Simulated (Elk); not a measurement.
An Elk run on CuPd with settings drawn from a wide range, so not all are converged; totals and levels move with the basis, and no second program has checked them. Computed with Elk 11.2.3 with local patches, DFT, PBEsol, all-electron APW+lo, Dirac cores, scalar-relativistic bands. Elk's input is in atomic units.

Command: `OMP_NUM_THREADS=1 elk` The run took 21 s on 1 thread of Arm Neoverse V1, on a shared host, peak memory 0.04 GiB.

```
tasks
  0
  110
  115
  10

xctype
  22

rgkmax
  7

gmaxvr
  10

lmaxapw
  8

lmaxo
  8

lmaxi
  2

nrmtscf
  1.5

nempty
  4

epspot
  1e-05

epsengy
  0.0001

maxscl
  60

swidth
  0.008

stype
  0

lradstp
  4

mixtype
  1

hmaxvr
  4

tforce
  .true.

sppath
  './'

avec
  5.60860453423 0.00000000000 0.00000000000
  0.00000000000 5.60860453423 0.00000000000
  0.00000000000 0.00000000000 5.60860453423

atoms
  2
  'Cu.in'
  1
  0.000000000000 0.000000000000 0.000000000000   0.000 0.000 0.000
  'Pd.in'
  1
  0.500000000000 0.500000000000 0.500000000000   0.000 0.000 0.000

ngridk
  6 6 6

wplot
  120 100 1
  -0.55 0.3
```

Muffin-tin radii in the species files: Pd 2.22, Cu 2.05 bohr.

The cell comes from COD entry 9008813, which wasn't checked; take it as a given geometry. The listed cell was then made from it by scaling, straining or moving an atom.

Spin polarisation is left out, and whether a magnetic state lies lower isn't shown here.

**Question.** What does the run give?

**Answer.** It converged; total energy -6698.2874 Ha, charge error 0.0010 e; sphere charges Cu1 27.46, Pd2 44.04 e; gap none; Cu1 core levels 1s 8838.1, 2s 1058.7, 2p1/2 927.4, 2p3/2 906.9, 3s 111.6 eV below the Fermi level; 29 SCF iterations.
